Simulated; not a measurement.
# A run on NbAs2 that went wrong

The input below was meant for crystalline NbAs2, with r2SCAN, plane waves and PAW.

```yaml
crystal:
  lattice:
    - [4.6785, -1.69115, 0.0]
    - [4.6785, 1.69115, 0.0]
    - [-3.83223, 0.0, 6.78449]
  atoms:
    - { symbol: Nb, position: [0.8444, 0.8444, 0.3044] }
    - { symbol: Nb, position: [0.1556, 0.1556, 0.6956], spin: 2.0 }
    - { symbol: As, position: [0.0729, 0.2069, 0.0257] }
    - { symbol: As, position: [0.7931, 0.9271, 0.9743] }
    - { symbol: As, position: [0.6068, 0.5828, 0.3928] }
    - { symbol: As, position: [0.4172, 0.3932, 0.6072] }
basis:
  ecutwfc: 500
kpoints:
  mp_grid: { grid: [12, 12, 6] }
hamiltonian:
  xc: r2scan
scf:
  occupations: { method: gaussian, width: 0.1 }
output:
  forces: true
  stress: true
  eigenvalues: true
  populations: true
magnetization:
  spin_polarized: false
```

Command:

```bash
dft run input.yaml --threads 1 --pin off --max-ram 2560MiB --backend cpu --events-out ev --progress --plain --runs-dir out
```

Output, shortened:

```text
Error: inconsistent input (magnetization.spin_polarized): false but per-atom `spin:`, `per_species`, `initial_magnetization`, `magnetic_field`, or `spin_locking` is set
```

Problem. Why did this happen?

Solution. The fault is starting moments without spin polarisation. Moments need two spin channels. The cure is the moments removed, as this run is meant to be without spin (a magnetic crystal would need spin polarisation switched on instead).

Mended input, as a difference:

```diff
 crystal:
   atoms:
-    - { symbol: Nb, position: [0.1556, 0.1556, 0.6956], spin: 2.0 }
+    - { symbol: Nb, position: [0.1556, 0.1556, 0.6956] }
-magnetization:
-  spin_polarized: false
```

Result of the mended run: no gap, a largest force of 1.097 eV/Å.

The mended run took 3.1 min on 1 thread of Intel(R) Xeon(R) Platinum 8375C CPU @ 2.90GHz (Ice Lake), on a shared host, peak memory 1.6 GiB.